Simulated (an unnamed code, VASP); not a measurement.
## Two plane-wave programs on Mo3S4

```
CELL_PARAMETERS angstrom
4.58828 2.64904 3.61743
-4.58828 2.64904 3.61743
0.00000 -5.29808 3.61743
ATOMIC_POSITIONS crystal
Mo 0.21290 0.40550 0.55040
Mo 0.55040 0.21290 0.40550
Mo 0.40550 0.55040 0.21290
Mo 0.78710 0.59450 0.44960
Mo 0.44960 0.78710 0.59450
Mo 0.59450 0.44960 0.78710
S 0.21711 0.21711 0.21711
S 0.78289 0.78289 0.78289
S 0.38690 0.13180 0.73680
S 0.73680 0.38690 0.13180
S 0.13180 0.73680 0.38690
S 0.61310 0.86820 0.26320
S 0.26320 0.61310 0.86820
S 0.86820 0.26320 0.61310
```

Alike in both runs: task single point; functional LDA; k mesh 4 × 4 × 4; no spin polarisation.

```csv
,VASP,unnamed code
version,VASP 6.6.1,unnamed code
potentials or method,"VASP PAW LDA potentials, release 64 (Mo_sv, S)",PAW plane waves
plane-wave cutoff (eV),520,420
occupations,"methfessel-paxton of order 1, width 0.0428 eV","cold, width 0.0428 eV"
valence electrons in the cell,132,132
```

```tsv
	VASP	unnamed code	unnamed code less VASP
pressure (GPa)	-4.7	-5.0	-0.31
largest component of the traceless stress (GPa)	0.39	0.39	+0.005
rms of the force components (eV/Å)	0.223	0.232	+0.0090
```

Atom by atom the forces differ by 0.018 eV/Å (rms over components). The unnamed code warned: «structure_snapped_to_symmetry».
